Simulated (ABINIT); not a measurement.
Crystal: CsI.

```xyz
2
Lattice="4.5667 0.0000 0.0000 0.0000 4.5667 0.0000 0.0000 0.0000 4.5667" Properties=species:S:1:pos:R:3 pbc="T T T"
Cs    0.0000    0.0000    0.0000
I     2.2833    2.2833    2.2833
```

Base run:

```yaml
Program: ABINIT 10.8.3 (patched build)
Functional: RPBE
Potentials_or_basis: JTH PAW PBE v2.0
Cutoff: 544 eV
k_mesh: 6 × 6 × 6
Occupations: fermi-dirac, width 0.05 eV
Spin: no spin polarisation
```

Its results: band gap on the k mesh 4.16 eV, indirect (least direct gap 4.25 eV); pressure 2.0 GPa.

**Question.** The run is repeated on the same cell with these changes: functional from RPBE to SOGGA. What comes out?

**Answer.** Band gap on the k mesh 3.69 eV, indirect (least direct gap 3.79 eV); pressure -0.7 GPa.

SOGGA binds more tightly than RPBE, so the same cell stands under less pressure.

Caveats: the PAW data sets were made with another functional, which shifts forces and pressure a little; spin-orbit coupling is left out, which moves the levels of the heavy elements.

Wall time of the runs with 2 atoms in the input: SOGGA band structure, 27 s; RPBE band structure, 28 s. They ran on one thread of Intel Xeon 6975P-C (Granite Rapids). Launch command: `abinit run.abi > log 2>&1`. This isn't a like-for-like benchmark. The hosts were shared with other jobs.
